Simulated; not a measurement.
Runs of the program on SiO2. It takes space group P6_422 (No. 181, hexagonal). Conventional cell: a = 5.061 Å, b = 5.061 Å, c = 5.541 Å, α = 90.00°, β = 90.00°, γ = 120.00°. Si (site symmetry 222) is surrounded by 4 O at 1.61 Å. Around O (site symmetry 2) lie 2 Si at 1.61 Å. The cell comes from a database or a generator and needn't be the stable form of this composition.

| task | level | cell | k mesh | cutoff (eV) | points for each segment of the path | mesh quality | gap on the mesh (eV) | pressure (GPa) | largest force (eV/Å) |
| --- | --- | --- | --- | --- | --- | --- | --- | --- | --- |
| band structure | LDA | as given | 6 × 6 × 5 | 420 | 10 | not flagged | 5.44 | (b) | 0.02 |
| single point | PBE | as given | 3 × 3 × 2 | 420 | - | coarse | 5.72 | 5.0 | 0.25 |
| single point | PBE | as given | 6 × 6 × 5 | 250 | - | not flagged | 5.54 | 7.3 | (a) |
| relaxation of cell and atoms | PBEsol+D3(BJ) | relaxed | 6 × 6 × 5 | 420 | - | not flagged | 5.58 | 0.0 | - |
| band structure | r2SCAN | as given | 6 × 6 × 5 | 500 | 10 | not flagged | 6.30 | 0.1 | 0.03 |

Alike in all rows: potentials or basis built-in PAW; no spin polarisation; smearing fermi-dirac 0.05 eV.

Fill in the values left out.

(a) 0.45; (b) -1.7.

Caveats: some runs use coarse meshes; the PAW data sets come from PBE, with cores solved anew for the run's functional, which leaves a small shift of forces and pressure (some runs); odd divisions of the mesh miss points on the zone boundary, where band edges often lie, so the gap on the mesh can be too wide (some runs); the pressure holds a Pulay correction of +67.3 GPa for the finite cutoff (some runs); the cutoff lies under the one recommended for these potentials (some runs); the plane-wave basis is chosen anew once the cell has moved, so the energies of steps on either side of that aren't comparable (some runs).

A k mesh can miss the band edges.

Wall time of the runs with 9 atoms in the input: PBE single point (2 runs), 0.59 to 0.88 s each; PBEsol+D3(BJ) cell relaxation, 11 s; r2SCAN band structure, 13 s; LDA band structure, 14 s. They ran on 4 threads of Arm Neoverse V2. Launch command: `dft run input.yaml --threads 4 --pin off --max-ram 11264MiB --backend cpu --events-out ev --progress --plain --runs-dir out`. The times give a sense of scale, and aren't a controlled comparison. The hosts were shared, and the program was a development build.
